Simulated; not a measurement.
Crystal: YSi.

```
Y Si
1.0
     2.14330   -5.28377    0.00000
     2.14330    5.28377    0.00000
     0.00000    0.00000    3.83365
Y Si
2 2
Direct
  0.85937 0.14063 0.25000
  0.14063 0.85937 0.75000
  0.57552 0.42448 0.25000
  0.42448 0.57552 0.75000
```

The cell is a database's computed one.

| Quantity | Value |
| --- | --- |
| Program | unnamed code |
| Task | relaxation of cell and atoms |
| Functional | PBE |
| Potentials or basis | built-in PAW |
| Cutoff | 420 eV (not typed: the program's choice for these potentials) |
| k mesh | 7 × 7 × 7 |
| Occupations | fermi-dirac, width 0.05 eV |
| Spin | no spin polarisation |
| Hubbard terms | Y d U = 6.2 eV |

At the start: volume 21.71 Å³/atom.

Task: How do energy, volume and symmetry change on relaxing?

Result: It ends after 9 steps and the volume is 24.86 Å³/atom (+14.5 %); space group Cmcm (No. 63, to 0.05 Å).

The path:
```csv
step,energy change (eV),largest force (eV/Å),volume (Å³)
1,0.0000,0.3113,86.83
2,-0.2325,0.4191,98.96
3,-0.2642,0.2188,97.63
4,-0.2798,0.1388,97.89
5,-0.2883,0.0706,99.18
6,-0.2904,0.0169,99.12
7,-0.2907,0.0124,99.41
8,-0.2907,0.0039,99.42
9,-0.2928,0.0038,99.42
```

Final structure:
```
Y Si
1.0
     2.15922   -5.60498    0.00000
     2.15922    5.60498    0.00000
     0.00000    0.00000    4.10765
Y Si
2 2
Cartesian
  2.1592 -4.0556 1.0269
  2.1592 4.0556 3.0807
  2.1592 -0.9488 1.0269
  2.1592 0.9488 3.0807
```

Caveat: the plane-wave basis is chosen anew once the cell has moved, so the energies of steps on either side of that aren't comparable; the U is typed as a test and isn't derived for this compound.

The PBE+U cell relaxation behind this (4 atoms in its input) took 85 s of wall time on 2 threads of Intel Xeon at 2.5 GHz (Skylake/Cascade Lake), with a peak memory of 0.58 GiB. The command was `dft run input.yaml --threads 2 --pin off --max-ram 5120MiB --backend cpu --events-out ev --progress --plain --runs-dir out`. The host was shared, and the program was a development build.
